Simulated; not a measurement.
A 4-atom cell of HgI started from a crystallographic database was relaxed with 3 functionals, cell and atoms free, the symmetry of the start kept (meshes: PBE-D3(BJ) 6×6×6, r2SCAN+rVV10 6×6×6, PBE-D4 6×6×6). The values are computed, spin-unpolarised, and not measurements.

The PBE-D3(BJ) result:
```
Hg I
1.0
    -2.43246    2.43246    5.89146
     2.43246   -2.43246    5.89146
     2.43246    2.43246   -5.89146
Hg I
2 2
Direct
  0.11223 0.11223 0.00000
  0.88777 0.88777 0.00000
  0.34921 0.34921 0.00000
  0.65079 0.65079 0.00000
```

Space group I4/mmm (No. 139), tetragonal; a = 4.865 Å, c = 11.783 Å in the conventional setting, 34.86 Å³ an atom. Hg has 1 Hg at 2.64 Å and 1 I at 2.79 Å; I has 1 Hg at 2.79 Å.

Question: What lattice does r2SCAN+rVV10 give?

Answer: a = 4.890 Å, c = 11.753 Å; the volume differs by +0.8 % from PBE-D3(BJ)'s. Hg is surrounded by 1 Hg at 2.61 Å and 1 I at 2.77 Å; I is surrounded by 1 Hg at 2.77 Å.

Question: What lattice does PBE-D4 give?

Answer: a = 4.862 Å, c = 11.781 Å; the volume differs by -0.2 % from PBE-D3(BJ)'s. Around Hg lie 1 Hg at 2.64 Å and 1 I at 2.79 Å; around I lie 1 Hg at 2.79 Å.

Wall time of the runs with 4 atoms in the input: PBE-D4 relaxation, 23 s; PBE band structure, 29 s; PBE-D3(BJ) relaxation, 57 s; r2SCAN+rVV10 relaxation, 3.2 min. They ran on 2 threads (processor not recorded). Each time covers all that its run computed. The program was a development build.
